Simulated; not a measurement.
**Cu2Te: the effect of target pressure**

Crystal: Cu2Te.

```
CELL_PARAMETERS angstrom
4.30401 0.00000 0.00000
-2.15201 3.72739 0.00000
0.00000 0.00000 8.52348
ATOMIC_POSITIONS crystal
Te 0.00000 0.00000 0.73381
Te 0.00000 0.00000 0.26619
Cu 0.66667 0.33333 0.84805
Cu 0.33333 0.66667 0.84805
Cu 0.33333 0.66667 0.15195
Cu 0.66667 0.33333 0.15195
```

The cell is a database's computed one.

Alike in all runs:

* Program: an electronic-structure code
* Task: relaxation of cell and atoms
* Functional: PBEsol
* Potentials or basis: built-in PAW
* Cutoff: 420 eV (not typed: the program's choice for these potentials)
* k mesh: 7 × 7 × 3
* Occupations: fermi-dirac, width 0.05 eV
* Spin: no spin polarisation

Each run relaxes the cell or the atoms first.

Q: One run gave: relaxed volume 17.69 Å³/atom. Which target pressure did it use?
A. 20 GPa
B. 2 GPa
C. 0 GPa
D. 30 GPa
E. 10 GPa

A: E.

```csv
target pressure,relaxed volume (Å³/atom)
0 GPa,22.06
2 GPa,20.41
5 GPa,18.58
10 GPa,17.69
20 GPa,16.43
30 GPa,15.47
```

Caveats: the plane-wave basis is chosen anew once the cell has moved, so the energies of steps on either side of that aren't comparable; this functional lacks dispersion, which binds the layers, so the pressure and a relaxed spacing across them are unreliable; the PAW data sets come from PBE, with cores solved anew for the run's functional, which leaves a small shift of forces and pressure; the volume moved by over 15 % (some runs).

Timing: 6 timed runs behind this (PBEsol cell relaxation; inputs of 6 atoms) took 13 to 33 s of wall time each (median 24 s), on 2 threads of Intel Xeon 6975P-C (Granite Rapids). Launch command: `dft run input.yaml --threads 2 --pin off --max-ram 5632MiB --backend cpu --events-out ev --progress --plain --runs-dir out`. The hosts were shared with other jobs. The program was a development build.
